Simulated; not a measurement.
A plane-wave run on LiBiPd$_{2}$O$_{4}$

Input file of the program:

```yaml
crystal:
  lattice:
    - [6.995523, 0.0, 0.0]
    - [0.0, 6.995523, 0.0]
    - [0.0, 0.0, 4.409035]
  atoms:
    - { symbol: Bi, position: [0.25, 0.25, 0.4956] }
    - { symbol: Bi, position: [0.75, 0.75, 0.5044] }
    - { symbol: Pd, position: [0.0, 0.0, 0.0] }
    - { symbol: Pd, position: [0.5, 0.0, 0.0] }
    - { symbol: Pd, position: [0.5, 0.5, 0.0] }
    - { symbol: Pd, position: [0.0, 0.5, 0.0] }
    - { symbol: O, position: [0.25, 0.9778, 0.235] }
    - { symbol: O, position: [0.5222, 0.25, 0.235] }
    - { symbol: O, position: [0.25, 0.5222, 0.235] }
    - { symbol: O, position: [0.9778, 0.25, 0.235] }
    - { symbol: O, position: [0.75, 0.0222, 0.765] }
    - { symbol: O, position: [0.0222, 0.75, 0.765] }
    - { symbol: O, position: [0.75, 0.4778, 0.765] }
    - { symbol: O, position: [0.4778, 0.75, 0.765] }
    - { symbol: Li, position: [0.75, 0.25, 0.5] }
    - { symbol: Li, position: [0.25, 0.75, 0.5] }
  symmetry: { tolerance: 0.0003 }
kpoints:
  mp_grid: { grid: [5, 5, 8], shift: [0, 0, 0] }
magnetization:
  spin_polarized: false
scf:
  occupations: { method: fermi_dirac }
  lower_state_search: "off"
  max_iter: 200
hamiltonian:
  pseudopotentials: { kind: paw }
  xc: pbe
basis:
  ecutwfc: 420
  fft_grid_basis: typed
output:
  forces: true
  stress: true
  eigenvalues: true
  bader: true
  populations: true
  elf: true
  write_potential: true
  volumetric_format: npy
  dos:
    e_range: [-12, 8]
    de: 0.05
    projected: { site_lists: { Bi: [Bi], Li: [Li], O: [O], Pd: [Pd] } }
checkpoint:
  read: saved_state
```

The saved state is an earlier solution for the same cell, perhaps on another mesh. 

Excerpt of what it printed:

```
Pseudopotentials: kind: paw
Pseudopotential: Bi, paw, valence charge 15, recommended cutoff 420 eV (normal), Bi.paw
Pseudopotential: Pd, paw, valence charge 18, recommended cutoff 420 eV (normal), Pd.paw
Pseudopotential: O, paw, valence charge 6, recommended cutoff 420 eV (normal), O.paw
Pseudopotential: Li, paw, valence charge 3, recommended cutoff 420 eV (normal), Li.paw
Functional definition: PBE
  exchange = pbe_x(kappa = kappa, mu = beta*pi^2/3)
  correlation = pbe_c(beta = beta)
Crystal: 16 atoms, lattice volume = 215.766 Å³
Basis set: ecut = 420 eV, 4219 PW (Γ), exchange–correlation on 96×96×60 points (8 copies of the dense FFT grid, shifted against one another)
Bands: 94, of which v1, the nominal top of the filled ones, is band 78 counted from 1 (77 counted from 0)
Symmetry: 16 space group operations
Space group: P4/nmm (ITA 129), of the structure as read, at distance tolerance 1.8e-3 Å
k-points: 30 of 200
Initial density: read from a saved state, or passed on in memory by an earlier SCF of this step, an earlier step, the calling program or the single point that the run made first
Functional: x = pbe(κ = 0.804, μ = 0.2195), c = pbe(β = 0.0667)
Free energy (F): -57630.1145 eV
Harris-Foulkes:  -57630.1145 eV  (|F-HF|=1.62e-9)
Internal energy: -57630.1060 eV  (E = F + TS)
E sigma→0 (E₀):  -57630.1102 eV
Entropy (-TS):   -0.0085 eV (-0.532 meV/atom)
Fermi energy:    10.7279 eV
--- Per-component energies (eV) ---
  E_band       = -1474.7619
  E_kinetic    = 4089.7067
  E_local      = -16301.0582  (includes V_loc(G=0)·N_el)
  E_nonlocal   = 2317.6872
  E_hartree    = 6263.1582
  E_xc         = -1584.6442
  E_vxc        = -1909.8109  (∫ρ·V_xc dr)
  E_paw        = -37631.9948  (= ΣΔE_a)
  E_vpaw       = -2197.6177  (= ΣTr[D̂ρ^β])
  E_aug_tail   = 0.0191  (compensation charges beyond the density's cutoff)
  E_ewald      = -14782.9800
  E_smearing   = -0.0085  (= −TS)
--- Forces (eV/Å), atoms counted from 1 ---
  atom   1  Bi     0.0000     0.0000     0.8357
  atom   2  Bi     0.0000     0.0000    -0.8357
  atom   3  Pd     0.0000     0.0000     0.0000
  atom   4  Pd     0.0000     0.0000     0.0000
  atom   5  Pd     0.0000     0.0000     0.0000
  atom   6  Pd     0.0000     0.0000     0.0000
  atom   7  O      0.0000    -0.2769    -0.1756
  atom   8  O      0.2769     0.0000    -0.1756
  atom   9  O      0.0000     0.2769    -0.1756
  atom  10  O     -0.2769     0.0000    -0.1756
  atom  11  O      0.0000     0.2769     0.1756
  atom  12  O      0.2769     0.0000     0.1756
  atom  13  O      0.0000    -0.2769     0.1756
  atom  14  O     -0.2769     0.0000     0.1756
  atom  15  Li     0.0000     0.0000     0.0000
  atom  16  Li     0.0000     0.0000     0.0000
--- Stress (GPa, compression-positive) ---
        1.3271       0.0000       0.0000
        0.0000       1.3271       0.0000
        0.0000       0.0000       1.6789
  P = ⅓ Tr σ = 1.4444 GPa (14.444 kbar)
--- Bader charges: 16 sites ---
  site symbol  charge [e]  shift [e]
     0     Bi      1.6462     0.0002
     1     Bi      1.6462     0.0002
     2     Pd      0.7739     0.0006
     3     Pd      0.7739     0.0006
     4     Pd      0.7739     0.0006
     5     Pd      0.7739     0.0006
     6      O     -1.0207     0.0005
     7      O     -1.0207     0.0005
     8      O     -1.0207     0.0005
     9      O     -1.0207     0.0005
    10      O     -1.0206     0.0005
    11      O     -1.0207     0.0005
    12      O     -1.0207     0.0005
    13      O     -1.0207     0.0005
    14     Li      0.8887     0.0008
    15     Li      0.8887     0.0008
```

Origin: a database entry at a rescaled volume.

The run behind this (16 atoms in its input) took 4.7 min on one thread (processor not recorded). The program was a development build.
